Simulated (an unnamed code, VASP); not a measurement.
SrTe in VASP and in the unnamed code

```
Te Sr
1.0
     4.16809    0.00000    0.00000
     0.00000    4.16809    0.00000
     0.00000    0.00000    4.16809
Te Sr
1 1
Direct
  0.50000 0.50000 0.50000
  0.00000 0.00000 0.00000
```

Change from the starting cell: volume scaled by 1.06.

Alike in both runs: task single point; functional PBE; k mesh 7 × 7 × 7; occupations fermi-dirac, width 0.05 eV; no spin polarisation.

```csv
,VASP,unnamed code
version,VASP 6.6.1,unnamed code
potentials or method,"VASP PAW PBE potentials, release 64 (Te, Sr_sv)",unnamed-code PAW
plane-wave cutoff (eV),520,420
valence electrons in the cell,16,26
```

```csv
,VASP,unnamed code,unnamed code less VASP
gap on the k mesh at the Fermi level (eV),0.93,0.94,+0.013
least direct gap on the mesh (eV),0.93,0.94,+0.013
pressure (GPa),-1.8,-1.9,-0.08
```

The two sets of potentials don't hold the same shells in valence.

Caveats: spin-orbit coupling is left out, which moves the levels of the heavy elements; an odd mesh through Γ misses points on the zone boundary, where band edges often lie (VASP); odd divisions of the mesh miss points on the zone boundary, where band edges often lie, so the gap on the mesh can be too wide (unnamed code).

Time and hardware:

- unnamed code: 0.84 s of wall time on 2 threads of an Arm Neoverse V2, started by `dft run input.yaml --threads 2 --pin off --max-ram 5120MiB --backend cpu --events-out ev --progress --plain --runs-dir out`.

Each run was timed once on a shared host, so it is rough. A run may also have computed things that aren't shown. The unnamed code was a development build. These times show the scale of the cost.
